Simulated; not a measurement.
SnO: zone-centre modes

Level of theory: DFT PBEsol, scalar-relativistic, plane waves, PAW. Settings: plane waves to 420 eV, k-mesh 12×12×10 (Γ-centred), Gaussian smearing 0.15 eV. No spin polarisation.

The undisturbed cell (relaxed at this level):

```yaml
crystal:
  lattice:
    - [3.80538, 0.00000, 0.00000]
    - [0.00000, 3.80538, 0.00000]
    - [0.00000, 0.00000, 4.75319]
  atoms:
    - { symbol: Sn, position: [0.00000, 0.50000, 0.24240] }
    - { symbol: Sn, position: [0.50000, 0.00000, 0.75760] }
    - { symbol: O, position: [0.00000, 0.00000, 0.00000] }
    - { symbol: O, position: [0.50000, 0.50000, 0.00000] }
```

Harmonic modes by finite displacements of 0.02 Å, without the LO–TO term.

**Question.** At this geometry, is the structure stable against these modes?

**Answer.** Yes: no mode is imaginary beyond 10 cm⁻¹, and only the three translations lie near zero.

**Question.** List the wavenumbers in cm⁻¹.

**Answer.** 0, 0, 0, 113, 113, 206, 264, 264, 345, 363, 457, 457.

Cost: 1 run of about 1.9 core-minutes, on Intel Xeon 6975P-C (Granite Rapids) (shared hosts).